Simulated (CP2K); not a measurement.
Runs of CP2K 2026.2 on BeSe. The structure is cubic, space group F-43m (No. 216). The conventional cell has a = 5.070 Å, b = 5.070 Å, c = 5.070 Å, α = 90.00°, β = 90.00°, γ = 90.00°. Around Se (site symmetry -43m) lie 4 Be at 2.20 Å. Be (site symmetry -43m) is surrounded by 4 Se at 2.20 Å. 

| task | level | potentials or basis | smearing | EPS_DEFAULT | NGRIDS | points a segment of the path (NPOINTS) | bands added on the path | CUTOFF of the grids | gap on the mesh (eV) | pressure (GPa) |
| --- | --- | --- | --- | --- | --- | --- | --- | --- | --- | --- |
| band structure | r2SCAN | POTENTIAL_UZH Se GTH-SCAN-q6, Be GTH-SCAN-q4; TZVP-MOLOPT-SCAN-GTH basis | fermi-dirac 0.05 eV | 1.0E-9 | 4 | 8 | 6 | 1250 Ry | 4.04 | (b) |
| band structure | PBEsol | POTENTIAL_UZH Se GTH-PBE-q6, Be GTH-PBE-q4; TZVP-MOLOPT-PBE-GTH basis | fermi-dirac 0.05 eV | 1.0E-9 | 4 | 10 | 2 | 850 Ry | 3.33 | 5.6 |
| single point | PBEsol | POTENTIAL_UZH Se GTH-PBE-q6, Be GTH-PBE-q4; TZVP-MOLOPT-PBE-GTH basis | fermi-dirac 0.05 eV | 1.0E-10 | 5 | - | - | 850 Ry | 3.33 | 5.6 |
| band structure | LDA | GTH_POTENTIALS Se GTH-PADE-q6, Be GTH-PADE-q4; TZVP-MOLOPT-PBE-GTH basis | fermi-dirac 0.01 eV | 1.0E-9 | 5 | 6 | 6 | 850 Ry | 3.35 | 2.3 |
| band structure | TB-mBJ | POTENTIAL_UZH Se GTH-PBE-q6, Be GTH-PBE-q4; TZVP-MOLOPT-PBE-GTH basis | fermi-dirac 0.0259 eV | 1.0E-9 | 4 | 10 | 6 | 1250 Ry | (a) | - |

Alike in all rows: no spin polarisation; cell as given; k mesh 9 × 9 × 9.

Task: Fill in the values left out.

Result: (a) 3.82; (b) 5.9.

Caveats: the basis of atomic orbitals isn't converged, which shifts pressures, moduli and gaps; the potentials were made for another functional, which shifts forces and pressure (some runs); an odd mesh through Γ misses points on the zone boundary, where band edges often lie (some runs); this is a model potential without an energy functional, so only levels have meaning (some runs).

A k mesh can miss the band edges, and the runs leave out spin-orbit coupling on Se.

Wall time of the runs with 2 atoms in the input: PBEsol single point, 16 s; LDA band structure, 38 s; PBEsol band structure, 45 s; r2SCAN band structure, 88 s; TB-mBJ band structure, 2.4 min. They ran on one thread of AMD EPYC 7571 or Intel Xeon 6975P-C (Granite Rapids). Launch command of the longest: `OMP_NUM_THREADS=1 cp2k.psmp -i bese_bands.inp -o bese_bands.out`. Each time covers all that its run computed. The hosts were shared with other jobs, which can slow a run.
